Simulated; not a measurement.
Level of theory: DFT PBEsol, scalar-relativistic, plane waves, PAW.

Cutoff 420 eV; k points 6×6×4 on the computed 4-atom cell (Γ-centred); Gaussian smearing, width 0.02 eV; no spin polarisation.

Structure with the computed forces (eV/Å) in the last three columns:

```xyz
4
Lattice="4.3284 0.0000 0.0000 0.0000 4.3284 0.0000 0.0000 0.0000 7.0310" Properties=species:S:1:pos:R:3:forces:R:3 pbc="T T T" pressure_GPa=-5.86
Ag    0.0000    0.0000    0.0000    0.0000    0.0000    0.0000
Ag    2.1642    2.1642    0.0000    0.0000    0.0000    0.0000
I     0.0000    2.1642    4.6940    0.0000    0.0000    1.8160
I     2.1642    0.0000    2.3370    0.0000    0.0000   -1.8160
```

Stress tensor (GPa, compression positive):

```
-4.23  0.00  0.00
 0.00 -4.23  0.00
 0.00  0.00 -9.13
```

This form isn't the usual stable structure of the compound.

Time and hardware: the PBEsol single point behind this (4 atoms in its input) took 21 s (wall time) on one thread (processor not recorded). The program was a development build.
